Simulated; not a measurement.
# NbB2 (P6/mmm): further runs

Runs on NbB2. Level: PBEsol+U. Tasks: band structure.

Program: an electronic-structure code. These are calculated values, not measurements. Logs are shortened: lines on timing, memory, paths and dates and some standing lists are left out, and cuts for length are marked.

## 1. The crystal as given

The structure is hexagonal, space group P6/mmm (No. 191). The conventional cell has a = 3.086 Å, b = 3.086 Å, c = 3.306 Å, α = 90.00°, β = 90.00°, γ = 120.00°. Around Nb (site symmetry 6/mmm) lie 12 B at 2.43 Å. B (site symmetry -6m2) has 3 B at 1.78 Å as nearest neighbours.

## 2. Band structure, PBEsol+U

input.yaml reads:

```yaml
crystal:
  lattice:
    - [3.086, 0.0, 0.0]
    - [-1.543, 2.6725543961, 0.0]
    - [0.0, 0.0, 3.306]
  atoms:
    - { symbol: Nb, position: [0.0, 0.0, 0.0] }
    - { symbol: B, position: [0.6666666667, 0.3333333333, 0.5] }
    - { symbol: B, position: [0.3333333333, 0.6666666667, 0.5] }
hamiltonian:
  xc: pbesol
  pseudopotentials: { kind: paw }
  hubbard: { sites: [{ species: Nb, l: d, u_eff: 3.0 }] }
kpoints:
  mp_grid: { grid: [10, 10, 8] }
  band_path:
    path:
      - [[0.0, 0.0, 0.0], [0.5, 0.0, 0.0], [0.3333333333, 0.3333333333, 0.0], [0.0, 0.0, 0.0], [0.0, 0.0, 0.5], [0.5, 0.0, 0.5], [0.3333333333, 0.3333333333, 0.5], [0.0, 0.0, 0.5]]
      - [[0.5, 0.0, 0.5], [0.5, 0.0, 0.0]]
      - [[0.3333333333, 0.3333333333, 0.0], [0.3333333333, 0.3333333333, 0.5]]
    npoints: 14
scf:
  occupations: { method: fermi_dirac, width: 0.05 }
  n_extra_bands: 7
output:
  forces: true
  stress: true
  eigenvalues: true
  fatbands: false
```

Potentials or basis: built-in PAW.

Started as:

```console
dft run input.yaml --threads 2 --pin off --max-ram 5632MiB --backend cpu --events-out ev --progress --plain --runs-dir out
```

The log of the run:

```text
Warning: RAYON_NUM_THREADS=2 ignored (pool sized by the plan → 2); use --threads N
Nb: projections on atomic orbitals take those of the free atom [Ar 3d10] 4s2 4p6 4d4 5s1, of charge +0.00 (hamiltonian.pseudopotentials.projection_atoms); the dataset's partial waves leave at most 4.9e-6 of an orbital's norm unspanned inside its sphere
B: projections on atomic orbitals take those of the free atom [He] 2s2 2p1, of charge +0.00 (hamiltonian.pseudopotentials.projection_atoms); the dataset's partial waves leave at most 3.0e-9 of an orbital's norm unspanned inside its sphere
scf.n_extra_bands = 7 over 10 filled bands (N_el = 19.0): the run solves 17 bands
Engine: dft, x86_64-unknown-linux-gnu
Pseudopotentials: kind: paw
Pseudopotential: Nb, paw, valence charge 13, recommended cutoff 420 eV (normal), Nb.paw
Pseudopotential: B, paw, valence charge 3, recommended cutoff 420 eV (normal), B.paw
Functional definition: PBEsol
  exchange = pbesol_x
  correlation = pbesol_c
Crystal: 3 atoms, lattice volume = 27.266 Å³
Basis set: ecut = 420 eV, 551 PW (Γ), exchange–correlation on 48×48×48 points (8 copies of the dense FFT grid, shifted against one another)
Bands: 17, of which v1, the nominal top of the filled ones, is band 10 counted from 1 (9 counted from 0)
Symmetry: 24 space group operations
Space group: P6/mmm (ITA 191), of the structure as read, at distance tolerance 3.0e-5 Å
k-points: 70 of 800
Non-local potential: Nb, projectors of the file, l = 0: 3, l = 1: 2, l = 2: 2, l = 3: 1
Non-local potential: B, projectors of the file, l = 0: 2, l = 1: 2, l = 2: 1
PAW form: soft (Blöchl's): semilocal exchange-correlation on the pseudo side does not see the compensation charge
PAW frozen core: Nb, regenerated for the run's functional, and the local potential with it (the file was generated under x = pbe(κ = 0.804, μ = 0.2195149727645171), c = pbe(β = 0.06672455060314922))
PAW frozen core: B, regenerated for the run's functional, and the local potential with it (the file was generated under x = pbe(κ = 0.804, μ = 0.2195149727645171), c = pbe(β = 0.06672455060314922))
PAW one-centre angular grid: Nb, 590 points (default); XC on 64 Gauss nodes
PAW one-centre angular grid: B, 110 points (default); XC on 64 Gauss nodes
Initial density: superposition of atomic densities (chi_scale 0.1, normalization cell, long waves kept (reshape's long-wave potential 0.00 eV rms))
Initial wavefunctions: pseudopotential atomic-orbital guess
Functional: x = pbesol(κ = 0.804, μ = 0.12345679012345678), c = pbesol(β = 0.046)
SCF iter   1: F=—  HF=-4802.329900 eV  |F-HF|=—  |Δ(HF+E_count)|=         —  Δρ=1.36e-1  dr2=9.71e0  ethr=3.10e-3  ⟨swp⟩=5.5  Hψ=5626  notcnv=0  defer=14
preconditioner: auto → none  [metal: Δε(μ)=0.011 eV  Ē_g=12.579 eV  σ=0.050 eV  W_gap=0.05  n_scr=8 (ndim 8)  ℏωp=23.6 eV  f_vac=0.000  D(μ)=0.98/eV (n_scr^D=8)  sad-step TF]
SCF iter   2: F=—  HF=-4799.917947 eV  |F-HF|=—  |Δ(HF+E_count)|=    2.41e0  Δρ=5.82e-2  dr2=1.62e0  ethr=3.10e-3  ⟨swp⟩=2.7  Hψ=2686  notcnv=0  defer=120
SCF iter   3: F=—  HF=-4799.518180 eV  |F-HF|=—  |Δ(HF+E_count)|=   4.00e-1  Δρ=1.48e-2  dr2=8.28e-2  ethr=3.10e-3  ⟨swp⟩=2.9  Hψ=2311  notcnv=0  defer=116
SCF iter   4: F=—  HF=-4799.519305 eV  |F-HF|=—  |Δ(HF+E_count)|=   1.12e-3  Δρ=2.60e-3  dr2=9.16e-4  ethr=4.36e-4  ⟨swp⟩=2.2  Hψ=2079  notcnv=0  defer=116
SCF iter   5: F=—  HF=-4799.519761 eV  |F-HF|=—  |Δ(HF+E_count)|=   4.56e-4  Δρ=7.70e-4  dr2=1.08e-4  ethr=4.82e-6  ⟨swp⟩=1.9  Hψ=1516  notcnv=0  defer=116
SCF iter   6: F=—  HF=-4799.519771 eV  |F-HF|=—  |Δ(HF+E_count)|=   1.07e-5  Δρ=1.19e-4  dr2=4.99e-6  ethr=5.69e-7  ⟨swp⟩=1.1  Hψ=1085  notcnv=0  defer=116
SCF iter   7: F=—  HF=-4799.519771 eV  |F-HF|=—  |Δ(HF+E_count)|=   4.16e-8  Δρ=2.21e-5  dr2=1.24e-7  ethr=2.63e-8  ⟨swp⟩=2.0  Hψ=1691  notcnv=0  defer=116
SCF iter   8: F=-4799.519771 eV  HF=-4799.519771 eV  |F-HF|=1.68e-8  |Δ(HF+E_count)|=   1.45e-8  Δρ=7.04e-6  dr2=2.43e-8  ethr=5.26e-10  ⟨swp⟩=9.0  Hψ=5012  notcnv=0
SCF 1 converged in 8 iterations: F = -4799.519771 eV  dr2 = 2.43e-8
NSCF: frozen V_eff on 129 k-points
SCF converged after 8 iterations
Free energy (F): -4799.519771 eV
Harris-Foulkes:  -4799.519771 eV  (|F-HF|=1.68e-8)
Internal energy: -4799.510147 eV  (E = F + TS)
E sigma→0 (E₀):  -4799.514959 eV
Entropy (-TS):   -0.009625 eV (-3.208 meV/atom)
Fermi energy:    18.770639 eV
--- Per-component energies (eV) ---
  E_band       = -15.029382
  E_kinetic    = 498.764971
  E_local      = -699.038904  (includes V_loc(G=0)·N_el)
  E_nonlocal   = 142.077635
  E_hartree    = 224.460899
  E_xc         = -241.825319
  E_vxc        = -293.159716  (∫ρ·V_xc dr)
  E_hubbard    = 3.629150  (on-site DFT+U / exact-exchange correction)
  E_vhub       = 1.065438  (the Hubbard potential's part of the band-sum identity)
  E_paw        = -3168.390698  (= ΣΔE_a)
  E_vpaw       = -113.658732  (= ΣTr[D̂ρ^β])
  E_aug_tail   = 0.000004  (compensation charges beyond the density's cutoff)
  E_ewald      = -1559.406015
  E_core_change = 0.218131  (= ΣΔE_core)
  E_smearing   = -0.009625  (= −TS)
  E_closure    = 0.000000  (closes the sum)
  Σ components = -4799.519771   (vs F -4799.519771, Δ=0.00e0)
--- Forces (eV/Å), atoms counted from 1 ---
  atom   1  Nb     0.00000000     0.00000000     0.00000000
  atom   2  B     -0.00000000     0.00000000     0.00000000
  atom   3  B      0.00000000    -0.00000000    -0.00000000
  max |Σ_I F_I| component: 3.70e-17 eV/Å
--- Stress (GPa, compression-positive) ---
        1.571350      -0.000000      -0.000000
       -0.000000       1.571350      -0.000000
       -0.000000      -0.000000       0.932105
  P = ⅓ Tr σ = 1.3583 GPa (13.583 kbar)
--- Band table (eV; the first three rows and the last of 70) ---
  k-point 0: bands = ["-37.1038", "-13.3434", "-12.8420", "-12.8420", "4.3533", "14.4086", "14.4086", "14.5345", "15.5253", "20.1453", "20.1453", "21.9247", "21.9247", "23.0262", "23.0262", "23.1510", "26.4511"]
  k-point 1: bands = ["-37.0999", "-13.3998", "-12.8375", "-12.8375", "4.6061", "13.5581", "14.5848", "14.5848", "16.3884", "19.2839", "19.2839", "21.3835", "21.3835", "23.1282", "24.2744", "24.2744", "26.4206"]
  k-point 2: bands = ["-37.0899", "-13.5338", "-12.8267", "-12.8267", "5.2972", "12.1065", "15.1069", "15.1069", "17.6361", "18.1137", "18.1137", "20.1095", "20.1095", "23.0731", "26.3517", "26.5383", "26.5383"]
  k-point 69: bands = ["-36.9763", "-13.5133", "-13.3960", "-13.2523", "8.1527", "9.0984", "12.5100", "14.2784", "14.3923", "21.1056", "23.1357", "23.1739", "23.7771", "24.5651", "24.6897", "27.4264", "27.6195"]
Occupation matrices written to <dir>
```

Wall time 1.6 s (2 threads of Intel Xeon 6975P-C (Granite Rapids), shared host); peak memory 0.37 GiB.

What came out:

```
Free energy            : -4799.5198 eV
Pressure               : 1.4 GPa
Band gap on the k mesh : none (metal or under the smearing width)
```

Stress tensor (GPa, compression positive):
```
1.57 0.00 0.00
0.00 1.57 0.00
0.00 0.00 0.93
```

Levels at the corners of the path, in eV from the Fermi level:
| point | band 6 | band 7 | band 8 | band 9 | band 10 | band 11 | band 12 | band 13 |
| --- | --- | --- | --- | --- | --- | --- | --- | --- |
| Γ | -4.36 | -4.36 | -4.24 | -3.25 | 1.37 | 1.37 | 3.15 | 3.15 |
| M | -9.86 | -5.23 | -4.46 | -4.31 | 0.43 | 1.68 | 2.62 | 3.27 |
| K | -9.18 | -8.60 | -3.78 | -3.78 | 0.02 | 0.02 | 1.20 | 7.41 |
| Γ | -4.36 | -4.36 | -4.24 | -3.25 | 1.37 | 1.37 | 3.15 | 3.15 |
| A | -8.72 | -2.00 | -2.00 | -1.70 | -1.70 | -1.19 | -1.19 | 0.71 |
| L | -8.25 | -6.29 | -5.89 | -3.49 | 2.26 | 3.00 | 3.53 | 5.17 |
| H | -10.18 | -6.28 | -4.38 | -4.38 | 2.36 | 4.72 | 4.72 | 5.10 |
| A | -8.72 | -2.00 | -2.00 | -1.70 | -1.70 | -1.19 | -1.19 | 0.71 |
| L | -8.25 | -6.29 | -5.89 | -3.49 | 2.26 | 3.00 | 3.53 | 5.17 |
| M | -9.86 | -5.23 | -4.46 | -4.31 | 0.43 | 1.68 | 2.62 | 3.27 |
| K | -9.18 | -8.60 | -3.78 | -3.78 | 0.02 | 0.02 | 1.20 | 7.41 |
| H | -10.18 | -6.28 | -4.38 | -4.38 | 2.36 | 4.72 | 4.72 | 5.10 |

Eigenvalues of the final occupation matrices:
```tsv
site	spin	trace	eigenvalues
site 1	1	2.06	0.39 0.40 0.40 0.44 0.44
```

Caveat: U without spin polarisation on a metal has little footing; the PAW data sets come from PBE, with cores solved anew for the run's functional, which leaves a small shift of forces and pressure; the U is typed as a test and isn't derived for this compound.

## 3. Band structure, PBEsol+U

input.yaml, as its differences from that of step 2:

```diff
@@ -12,3 +12,3 @@
   pseudopotentials: { kind: paw }
-  hubbard: { sites: [{ species: Nb, l: d, u_eff: 3.0 }] }
+  hubbard: { sites: [{ species: Nb, l: d, u_eff: 4.0 }] }
 kpoints:
@@ -28,2 +28,2 @@
   eigenvalues: true
-  fatbands: false
+  fatbands: true
```

Potentials or basis: built-in PAW.

Started as:

```console
dft run input.yaml --threads 2 --pin off --max-ram 5632MiB --backend cpu --events-out ev --progress --plain --runs-dir out
```

Run time: 1.9 s. Hardware: 2 threads of Intel Xeon 6975P-C (Granite Rapids), shared host; peak memory 0.37 GiB.

Results (log left out):

```yaml
Free_energy: -4798.3110 eV
Pressure: 1.7 GPa
Band_gap_on_the_k_mesh: none (metal or under the smearing width)
```

Levels at the corners of the path, in eV from the Fermi level:
```
point  band 5  band 6  band 7  band 8  band 9  band 10  band 11  band 12  band 13  band 14
    Γ  -14.46   -4.38   -4.38   -4.19   -3.29     1.40     1.40     3.13     3.13     4.22
    M  -10.65   -9.90   -5.22   -4.45   -4.34     0.46     1.64     2.60     3.27     5.84
    K   -9.21   -9.21   -8.62   -3.77   -3.77     0.00     0.00     1.22     7.39     7.39
    Γ  -14.46   -4.38   -4.38   -4.19   -3.29     1.40     1.40     3.13     3.13     4.22
    A  -12.08   -8.76   -2.03   -2.03   -1.69    -1.69    -1.20    -1.20     0.74     4.19
    L  -11.34   -8.29   -6.29   -5.91   -3.54     2.29     2.97     3.48     5.17     5.17
    H  -10.18  -10.18   -6.32   -4.41   -4.41     2.40     4.71     4.71     5.06     5.06
    A  -12.08   -8.76   -2.03   -2.03   -1.69    -1.69    -1.20    -1.20     0.74     4.19
    L  -11.34   -8.29   -6.29   -5.91   -3.54     2.29     2.97     3.48     5.17     5.17
    M  -10.65   -9.90   -5.22   -4.45   -4.34     0.46     1.64     2.60     3.27     5.84
    K   -9.21   -9.21   -8.62   -3.77   -3.77     0.00     0.00     1.22     7.39     7.39
    H  -10.18  -10.18   -6.32   -4.41   -4.41     2.40     4.71     4.71     5.06     5.06
```

Eigenvalues of the final occupation matrices:
```tsv
site	spin	trace	eigenvalues
site 1	1	2.06	0.38 0.40 0.40 0.44 0.44
```

Caveat: U without spin polarisation on a metal has little footing; the PAW data sets come from PBE, with cores solved anew for the run's functional, which leaves a small shift of forces and pressure; the U is typed as a test and isn't derived for this compound.

## 4. Band structure, PBEsol+U

input.yaml, as its differences from that of step 3:

```diff
@@ -12,3 +12,3 @@
   pseudopotentials: { kind: paw }
-  hubbard: { sites: [{ species: Nb, l: d, u_eff: 4.0 }] }
+  hubbard: { sites: [{ species: Nb, l: d, u_eff: 5.0 }] }
 kpoints:
@@ -28,2 +28,2 @@
   eigenvalues: true
-  fatbands: true
+  fatbands: false
```

Started as:

```console
dft run input.yaml --threads 2 --pin off --max-ram 5632MiB --backend cpu --events-out ev --progress --plain --runs-dir out
```

Wall time 1.7 s (2 threads of Intel Xeon 6975P-C (Granite Rapids), shared host); peak memory 0.37 GiB.

Results (log left out):

- Free energy: -4797.1041 eV
- Pressure: 2.1 GPa
- Band gap on the k mesh: none (metal or under the smearing width)

Stress tensor (GPa, compression positive):
```
1.77 0.00 0.00
0.00 1.77 0.00
0.00 0.00 2.62
```

Levels at the corners of the path, in eV from the Fermi level:
```csv
point,band 6,band 7,band 8,band 9,band 10,band 11,band 12,band 13
Γ,-4.41,-4.41,-4.14,-3.33,1.44,1.44,3.10,3.10
M,-9.94,-5.21,-4.44,-4.37,0.50,1.60,2.56,3.28
K,-9.24,-8.64,-3.76,-3.76,-0.03,-0.03,1.25,7.37
Γ,-4.41,-4.41,-4.14,-3.33,1.44,1.44,3.10,3.10
A,-8.79,-2.06,-2.06,-1.66,-1.66,-1.23,-1.23,0.78
L,-8.33,-6.30,-5.93,-3.59,2.33,2.94,3.44,5.16
H,-10.18,-6.36,-4.44,-4.44,2.45,4.71,4.71,5.01
A,-8.79,-2.06,-2.06,-1.66,-1.66,-1.23,-1.23,0.78
L,-8.33,-6.30,-5.93,-3.59,2.33,2.94,3.44,5.16
M,-9.94,-5.21,-4.44,-4.37,0.50,1.60,2.56,3.28
K,-9.24,-8.64,-3.76,-3.76,-0.03,-0.03,1.25,7.37
H,-10.18,-6.36,-4.44,-4.44,2.45,4.71,4.71,5.01
```

Eigenvalues of the final occupation matrices:
| site | spin | trace | eigenvalues |
| --- | --- | --- | --- |
| site 1 | 1 | 2.05 | 0.38 0.39 0.39 0.44 0.44 |

Caveat: U without spin polarisation on a metal has little footing; the PAW data sets come from PBE, with cores solved anew for the run's functional, which leaves a small shift of forces and pressure; the U is typed as a test and isn't derived for this compound.

(Part 1 of 2 ends here.)
